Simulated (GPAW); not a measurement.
# GaP (P6_3mc) in GPAW: notebook

Runs on GaP. Level: PBE. Tasks: dielectric tensor.

Program: GPAW 26.7.0. These are calculated values, not measurements. Logs are shortened: lines on timing, memory, paths and dates and some standing lists are left out, and cuts for length are marked. The log counts tension as positive stress, the text compression.

### 1 The structure

The structure is hexagonal, space group P6_3mc (No. 186). The conventional cell has a = 3.842 Å, b = 3.842 Å, c = 6.333 Å, α = 90.00°, β = 90.00°, γ = 120.00°. Around Ga (site symmetry 3m) lie 4 P at 2.36 to 2.37 Å. P (site symmetry 3m) is surrounded by 4 Ga at 2.36 to 2.37 Å.

Measurements of this composition are mostly on another form, of space group No. 216.

### 2 Dielectric tensor, PBE

run.py

```python
import numpy as np
from ase import Atoms
from ase.dft.bandgap import bandgap
from ase.io import write
from gpaw import GPAW, PW
from gpaw.response.df import DielectricFunction

atoms = Atoms(['Ga', 'Ga', 'P', 'P'],
              cell=[[3.8417188846, 0.0, 0.0],
                    [-1.9208594423, 3.3270261483, 0.0],
                    [0.0, 0.0, 6.33293273]],
              scaled_positions=[[0.3333333333, 0.6666666667, 0.00005449],
                                [0.6666666667, 0.3333333333, 0.50005449],
                                [0.3333333333, 0.6666666667, 0.37394551],
                                [0.6666666667, 0.3333333333, 0.87394551]],
              pbc=True)

calc = GPAW(mode=PW(500),
            xc='PBE',
            kpts={'size': (7, 7, 4), 'gamma': True},
            occupations={'name': 'fermi-dirac', 'width': 0.001},
            nbands=18,
            convergence={'density': 1e-06},
            maxiter=150,
            txt='gpaw.txt')
atoms.calc = calc
energy = atoms.get_potential_energy()
calc.write('gs.gpw')
write('result.traj', atoms)
print(f'Energy: {energy:.6f} eV')
print('Fermi level:', round(calc.get_fermi_level(), 4), 'eV')
print(f'Gap: {bandgap(calc)[0]:.4f} eV, direct: {bandgap(calc, direct=True)[0]:.4f} eV')

for size in [(14, 14, 8)]:
    name = 'x'.join(str(n) for n in size)
    dense = calc.fixed_density(kpts={'size': size, 'gamma': True},
                               nbands=54, convergence={'bands': 48, 'eigenstates': 1e-7},
                               update_fermi_level=True, txt=f'dense-{name}.txt')
    dense.write(f'{name}.gpw', mode='all')
    df = DielectricFunction(f'{name}.gpw', frequencies=np.array([0.0]), hilbert=False, eta=0.001,
                            ecut=80, nbands=48, intraband=False, txt=f'df-{name}.txt')
    for xc in ['RPA']:
        for direction in ['x', 'y', 'z', [0, 1, 1], [1, 0, 1], [1, 1, 0]]:
            e0, e = df.get_macroscopic_dielectric_constant(xc=xc, direction=direction)
            print(f'{name} {xc} {direction}: {e0:.4f} without, {e:.4f} with local fields')
```

Potentials or basis: GPAW PAW data sets (gpaw-data 1.2.1), pw.

Command:

```bash
OMP_NUM_THREADS=1 python run.py
```

gpaw.txt:

```text
__  _  _
 | _ |_)|_||  |
 |__||  | ||/\| - 26.7.0

Input parameters:
  mode=PW(ecut=500.0),
  convergence={'density': 1e-06},
  kpts=MonkhorstPack(size=(7, 7, 4), gamma=True),
  maxiter=150,
  nbands=18,
  occupations=Occupations(name='fermi-dirac', width=0.001),
  xc=XC(name='PBE')

Diagonalizing LCAO Hamiltonian
Converting LCAO to pw mode

            P

            Ga
        P

        Ga

Atoms  # Å, Bohr magnetons
|   | symbol |         x |        y |        z |    initial magnetic moments |
|---|--------|-----------|----------|----------|-----------------------------|
| 0 |     Ga | -0.000000 | 2.218017 | 0.000345 | ( 0.0000,  0.0000,  0.0000) |
| 1 |     Ga |  1.920859 | 1.109009 | 3.166811 | ( 0.0000,  0.0000,  0.0000) |
| 2 |      P | -0.000000 | 2.218017 | 2.368172 | ( 0.0000,  0.0000,  0.0000) |
| 3 |      P |  1.920859 | 1.109009 | 5.534638 | ( 0.0000,  0.0000,  0.0000) |

Unit cell  # Å
| periodic |         x |        y |        z |  lengths |     angles |
|----------|-----------|----------|----------|----------|------------|
|      yes |  3.841719 | 0.000000 | 0.000000 | 3.841719 |  90.000000 |
|      yes | -1.920859 | 3.327026 | 0.000000 | 3.841719 |  90.000000 |
|      yes |  0.000000 | 0.000000 | 6.332933 | 6.332933 | 120.000000 |

Number of symmetries: 6
Symmetry operations  # r_c * U_cc + t_c -> r_c
|   | kind |            matrix            |
|---|------|------------------------------|
| 0 |  σ   |  1, 1, 0,  0,-1, 0,  0, 0, 1 |
| 1 |  E   |  1, 0, 0,  0, 1, 0,  0, 0, 1 |
| 2 |  C3  |  0, 1, 0, -1,-1, 0,  0, 0, 1 |
| 3 |  σ   |  0,-1, 0, -1, 0, 0,  0, 0, 1 |
| 4 |  σ   | -1, 0, 0,  1, 1, 0,  0, 0, 1 |
| 5 |  C3  | -1,-1, 0,  1, 0, 0,  0, 0, 1 |

BZ-sampling:
  Number of BZ points: 196
  Number of IBZ points: 28

  Monkhorst-Pack size: [7, 7, 4]
  Monkhorst-Pack shift: [0.0, 0.0, 0.125]

K-points  # in reciprocal-cell coordinates
|     |                                coordinates |     weight |
|-----|--------------------------------------------|------------|
|   0 | (  0.00000000,   0.00000000,   0.00000000) | 0.00510204 |
|   1 | (  0.00000000,   0.00000000,   0.25000000) | 0.01020408 |
|   2 | (  0.00000000,   0.00000000,   0.50000000) | 0.00510204 |
|   3 | (  0.14285714,   0.00000000,  -0.25000000) | 0.03061224 |
|   4 | (  0.14285714,   0.00000000,   0.00000000) | 0.03061224 |
|   5 | (  0.14285714,   0.00000000,   0.25000000) | 0.03061224 |
|   6 | (  0.14285714,   0.00000000,   0.50000000) | 0.03061224 |
|   7 | (  0.28571429,  -0.14285714,   0.00000000) | 0.03061224 |
|   8 | (  0.28571429,  -0.14285714,   0.25000000) | 0.06122449 |
|   9 | (  0.28571429,  -0.14285714,   0.50000000) | 0.03061224 |
| ... |                                            |            |
|  27 | (  0.42857143,   0.42857143,   0.50000000) | 0.03061224 |

Plane wave coefficients: 2070
Cutoff: 500.0 eV

Spin-components: 1 (collinear spins)
Bands:           18
Projectors:      20
Spin-degeneracy: 2
Datatype:        complex128

Parallelization:
  kpt:    1
  domain: 1
  band:   1

Density:
  Valence electrons: 16.0
  Components: 1
  Grid points: [20 20 35]
  Charge: 0.0  # |e|

Potential:
  Grid points: [20 20 35]

species:
  Ga:
    name:    Gallium
    Z:       31.0
    valence: 3
    core:    28
    charge:  0.0  # [|e|]
    compensation charges:
      type: gauss
      rc: 0.37  # [Å]
      lmax: 2
    cutoffs:
      filter: 2.06  # [Å]
      core: 4.17  # [Å]
    projectors
    | kind |    occ | energy [eV] | rcut [Å] |
    |------|--------|-------------|----------|
    |   4s |  2.000 |      -8.945 |    1.164 |
    |   4p |  1.000 |      -2.580 |    1.164 |
    |    s |        |      18.266 |    1.164 |
    |    p |        |      24.631 |    1.164 |
    |    d |        |       0.000 |    1.164 |

    Using partial waves for Ga as LCAO basis

  P:
    name:    Phosphorus
    Z:       15.0
    valence: 5
    core:    10
    charge:  0.0  # [|e|]
    compensation charges:
      type: gauss
      rc: 0.30  # [Å]
      lmax: 2
    cutoffs:
      filter: 1.69  # [Å]
      core: 1.81  # [Å]
    projectors
    | kind |    occ | energy [eV] | rcut [Å] |
    |------|--------|-------------|----------|
    |   3s |  2.000 |     -13.968 |    0.953 |
    |   3p |  3.000 |      -5.506 |    0.953 |
    |    s |        |      13.244 |    0.953 |
    |    p |        |      21.705 |    0.953 |
    |    d |        |       0.000 |    0.953 |

    Using partial waves for P as LCAO basis

Reference energy: -124375.170375  # eV

eigensolver:
  PPCG
  Converge bands: occupied
  niter=2

density mixing:
  MSR1-Mixer
  Pratt-step length: 0.05
  Maximum mixing coefficient: 0.75
  Old densities: 10
  SVD Regularization: 0.005
  Good broyden scale: 1.0
  Trust region scale: 1.0
  Backstep threshold: 4.0
  History deletion threshold: 6.0
  Fourier metric: weight=20.0, sigma=0.015

occupation numbers:
  Fermi-Dirac:
    width: 0.0010  # eV

poisson solver:
  ecut: 4000.0  # eV

xc functional:
  name: PBE with 2 nearest neighbor stencil

convergence criteria:
- Maximum integral of absolute [dens]ity change: 1e-06 electrons / valence electron
- Maximum [total energy] change in last 3 cyles: 0.0005 eV / valence electron
- Maximum integral of absolute [eigenst]ate change: 4e-08 eV^2 / valence electron
maximum number of iterations: 150

SCF iterations
|iter     | |      energy | eigst |  dens |
|---------|-|-------------|-------|-------|
|iter:   1| |  -18.403320 | -0.28 |       |
|iter:   2| |  -18.336034 | -2.25 | -0.83 |
|iter:   3| |  -18.033755 | -1.80 | -0.87 |
|iter:   4| |  -18.035566 | -3.25 | -1.50 |
|iter:   5| |  -18.036198c| -4.28 | -2.04 |
|iter:   6| |  -18.036291c| -5.51 | -2.76 |
|iter:   7| |  -18.036291c| -6.53 | -3.62 |
|iter:   8| |  -18.036290c| -7.37 | -3.83 |
|iter:   9| |  -18.036290c| -7.69c| -4.47 |
|iter:  10| |  -18.036290c| -8.62c| -5.27 |
|iter:  11| |  -18.036290c| -9.39c| -5.73 |
|iter:  12| |  -18.036290c| -9.91c| -6.18c|

Converged in 12 steps
Energy contributions relative to reference atoms: (reference = -124375.170375)

Energy contributions:
  Kinetic:          48.984688
  Coulomb:         -42.922810
  Zero:              0.029407
  External:          0.000000
  Xc:              -24.127575
  Entropy:          -0.000000
  Spinorbit:         0.000000
  ----------------------------
  Free energy:     -18.036290
  Extrapolated:    -18.036290

dipole moment: (-0.000027, -0.000046, -12.675283)  # |e|*Ang

Fermi level: 5.575
Eigenvalues  # (at kpt = [0.000, 0.000, 0.000])
| band index |      eig [eV] | occ [0-2] |
|------------|---------------|-----------|
|          0 |        -7.519 |     2.000 |
|          1 |        -5.609 |     2.000 |
|          2 |        -1.659 |     2.000 |
|          3 |         3.820 |     2.000 |
|          4 |         3.820 |     2.000 |
|          5 |         4.874 |     2.000 |
[... 8 lines left out ...]
|         14 |        10.611 |     0.000 |
|         15 |        12.964 |     0.000 |
|        ... |               |           |
|         17 |        13.514 |     0.000 |

Gap: 1.414 eV
Transition (v -> c):
  (s=0, k=0, n=7, [0.00, 0.00, 0.00]) -> (s=0, k=0, n=8, [0.00, 0.00, 0.00])
No difference between direct/indirect transitions
# Writing to gs.gpw (mode='')
```

Run time: 6.7 min. Hardware: 1 thread of Arm Neoverse V1, shared host; peak memory 0.69 GiB.

What came out:

```
Free energy                             : -18.0363 eV
Band gap on the k mesh                  : 1.41 eV, direct
Electronic dielectric tensor (diagonal) : 9.04, 9.04, 9.39
```

Electronic dielectric tensor:
```
9.04 0.00 0.00
0.00 9.04 0.00
0.00 0.00 9.39
```

Caveat: the long-wavelength limit can be off by a per cent or two.

### 3 Dielectric tensor, PBE

This run uses another cell than the first one, of 20.64 Å³/atom, 1.020 times its volume.

Edit run.py of step 2 so:

```diff
@@ -8,5 +8,5 @@
 atoms = Atoms(['Ga', 'Ga', 'P', 'P'],
-              cell=[[3.8417188846, 0.0, 0.0],
-                    [-1.9208594423, 3.3270261483, 0.0],
-                    [0.0, 0.0, 6.33293273]],
+              cell=[[3.867161473, 0.0, 0.0],
+                    [-1.9335807365, 3.3490600762, 0.0],
+                    [0.0, 0.0, 6.3748739041]],
               scaled_positions=[[0.3333333333, 0.6666666667, 0.00005449],
```

Potentials or basis: GPAW PAW data sets (gpaw-data 1.2.1), pw.

Command:

```bash
OMP_NUM_THREADS=1 python run.py
```

gpaw.txt:

```text
__  _  _
 | _ |_)|_||  |
 |__||  | ||/\| - 26.7.0

Input parameters:
  mode=PW(ecut=500.0),
  convergence={'density': 1e-06},
  kpts=MonkhorstPack(size=(7, 7, 4), gamma=True),
  maxiter=150,
  nbands=18,
  occupations=Occupations(name='fermi-dirac', width=0.001),
  xc=XC(name='PBE')

Diagonalizing LCAO Hamiltonian
Converting LCAO to pw mode

            P

            Ga
        P

        Ga

Atoms  # Å, Bohr magnetons
|   | symbol |         x |        y |        z |    initial magnetic moments |
|---|--------|-----------|----------|----------|-----------------------------|
| 0 |     Ga | -0.000000 | 2.232707 | 0.000347 | ( 0.0000,  0.0000,  0.0000) |
| 1 |     Ga |  1.933581 | 1.116353 | 3.187784 | ( 0.0000,  0.0000,  0.0000) |
| 2 |      P | -0.000000 | 2.232707 | 2.383855 | ( 0.0000,  0.0000,  0.0000) |
| 3 |      P |  1.933581 | 1.116353 | 5.571292 | ( 0.0000,  0.0000,  0.0000) |

Unit cell  # Å
| periodic |         x |        y |        z |  lengths |     angles |
|----------|-----------|----------|----------|----------|------------|
|      yes |  3.867161 | 0.000000 | 0.000000 | 3.867161 |  90.000000 |
|      yes | -1.933581 | 3.349060 | 0.000000 | 3.867161 |  90.000000 |
|      yes |  0.000000 | 0.000000 | 6.374874 | 6.374874 | 120.000000 |

Number of symmetries: 6
Symmetry operations  # r_c * U_cc + t_c -> r_c
|   | kind |            matrix            |
|---|------|------------------------------|
[... 110 lines left out ...]
  MSR1-Mixer
  Pratt-step length: 0.05
  Maximum mixing coefficient: 0.75
  Old densities: 10
  SVD Regularization: 0.005
  Good broyden scale: 1.0
  Trust region scale: 1.0
  Backstep threshold: 4.0
  History deletion threshold: 6.0
  Fourier metric: weight=20.0, sigma=0.015

occupation numbers:
  Fermi-Dirac:
    width: 0.0010  # eV

poisson solver:
  ecut: 4000.0  # eV

xc functional:
  name: PBE with 2 nearest neighbor stencil

convergence criteria:
- Maximum integral of absolute [dens]ity change: 1e-06 electrons / valence electron
- Maximum [total energy] change in last 3 cyles: 0.0005 eV / valence electron
- Maximum integral of absolute [eigenst]ate change: 4e-08 eV^2 / valence electron
maximum number of iterations: 150

SCF iterations
|iter     | |      energy | eigst |  dens |
|---------|-|-------------|-------|-------|
|iter:   1| |  -18.433952 | -0.30 |       |
|iter:   2| |  -18.366970 | -2.25 | -0.84 |
|iter:   3| |  -18.070319 | -1.81 | -0.87 |
|iter:   4| |  -18.071993 | -3.27 | -1.51 |
|iter:   5| |  -18.072561c| -4.29 | -2.04 |
|iter:   6| |  -18.072653c| -5.53 | -2.76 |
|iter:   7| |  -18.072654c| -6.95 | -3.79 |
|iter:   8| |  -18.072654c| -7.86c| -4.13 |
|iter:   9| |  -18.072654c| -7.81c| -4.52 |
|iter:  10| |  -18.072654c| -8.74c| -5.28 |
|iter:  11| |  -18.072654c| -9.43c| -5.76 |
|iter:  12| |  -18.072654c|-10.13c| -6.34c|

Converged in 12 steps
Energy contributions relative to reference atoms: (reference = -124375.170375)

Energy contributions:
  Kinetic:          43.896372
  Coulomb:         -38.687612
  Zero:              0.028625
  External:          0.000000
  Xc:              -23.310038
  Entropy:          -0.000000
  Spinorbit:         0.000000
  ----------------------------
  Free energy:     -18.072654
  Extrapolated:    -18.072654

dipole moment: (-0.000027, -0.000047, -12.809472)  # |e|*Ang

Fermi level: 5.290
Eigenvalues  # (at kpt = [0.000, 0.000, 0.000])
| band index |      eig [eV] | occ [0-2] |
|------------|---------------|-----------|
|          0 |        -7.578 |     2.000 |
|          1 |        -5.722 |     2.000 |
|          2 |        -1.754 |     2.000 |
|          3 |         3.643 |     2.000 |
|          4 |         3.643 |     2.000 |
|          5 |         4.671 |     2.000 |
[... 8 lines left out ...]
|         14 |        10.380 |     0.000 |
|         15 |        12.754 |     0.000 |
|        ... |               |           |
|         17 |        13.237 |     0.000 |

Gap: 1.362 eV
Transition (v -> c):
  (s=0, k=0, n=7, [0.00, 0.00, 0.00]) -> (s=0, k=0, n=8, [0.00, 0.00, 0.00])
No difference between direct/indirect transitions
# Writing to gs.gpw (mode='')
```

stdout:

```text
Energy: -18.072654 eV
Fermi level: 5.2898 eV
Gap: 1.3615 eV, direct: 1.3615 eV
14x14x8 RPA x: 10.3543 without, 9.1525 with local fields
14x14x8 RPA y: 10.3543 without, 9.1525 with local fields
14x14x8 RPA z: 10.7196 without, 9.4997 with local fields
14x14x8 RPA [0, 1, 1]: 10.5369 without, 9.3261 with local fields
14x14x8 RPA [1, 0, 1]: 10.5369 without, 9.3261 with local fields
14x14x8 RPA [1, 1, 0]: 10.3543 without, 9.1525 with local fields
```

df-14x14x8.txt:

```text
FrequencyGridDescriptor(from 0.000 to 0.000 eV, 1 points)
FrequencyGridDescriptor(from 0.000 to 0.000 eV, 1 points)

Calculating chi0 body with:
    Ground state adapter containing:
    Number of spins: 1
    Number of kpoints: 1568
    Number of irreducible kpoints: 168
    Number of completely occupied states: 8
    Number of partially occupied states: 8

    Linear response parametrization:
    q_c: [0.0, 0.0, 0.0]
    Number of frequency points: 1
    Planewave cutoff: 80.0
    Number of bands: 48
    Number of planewaves: 135
    Broadening (eta): 0.001

Integrating chi0 body.

Symmetries of q_c:
    Direct symmetries (Uq -> q): 6
    Indirect symmetries (TUq -> q): 6
In total 12 allowed symmetries.

Integral kind: response function

Calculating chi0 optical extensions with:
    Ground state adapter containing:
    Number of spins: 1
    Number of kpoints: 1568
    Number of irreducible kpoints: 168
    Number of completely occupied states: 8
    Number of partially occupied states: 8

    Linear response parametrization:
    Number of frequency points: 1
    Planewave cutoff: 80.0
    Number of bands: 48
    Number of planewaves: 135
    Broadening (eta): 0.001
Integrating chi0 head and wings.

Symmetries of q_c:
    Direct symmetries (Uq -> q): 6
    Indirect symmetries (TUq -> q): 6
In total 12 allowed symmetries.

Integral kind: response function wings

Finished calculating chi0
```

Wall time 6.7 min (1 thread of Arm Neoverse V1, shared host); peak memory 0.7 GiB.

Results:

```yaml
Free_energy: -18.0727 eV
Band_gap_on_the_k_mesh: 1.36 eV, direct
Electronic_dielectric_tensor_diagonal: 9.15, 9.15, 9.50
```

Electronic dielectric tensor:
```
9.15 0.00 0.00
0.00 9.15 0.00
0.00 0.00 9.50
```

Caveat: the long-wavelength limit can be off by a per cent or two. A k mesh can miss the band edges.

(Continued in part 2 of 2.)
